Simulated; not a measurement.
Computed with DFT PBEsol, scalar-relativistic, plane waves, PAW.

Settings: cutoff 420 eV, Γ-centred mesh 10×16×16 on the computed 2-atom cell, Gaussian smearing of 0.10 eV; no spin polarisation.

Structure with the computed forces (eV/Å) in the last three columns:

```xyz
2
Lattice="4.7595 0.0000 0.0000 0.0000 1.4754 2.7002 0.0000 -1.4754 2.7002" Properties=species:S:1:pos:R:3:forces:R:3 pbc="T T T" pressure_GPa=-3.32
Cd    2.3798    0.0900    3.5673    0.0000   -0.0700    0.0080
Ag    0.0000    0.0000    1.8331    0.0000    0.0700   -0.0080
```

Stress tensor (GPa, compression positive):

```
-3.79  0.00  0.00
 0.00 -2.09  0.56
 0.00  0.56 -4.08
```

Time and hardware: the PBEsol single point behind this (2 atoms in its input) took 22 s of wall time on one thread (processor not recorded). The program was a development build.
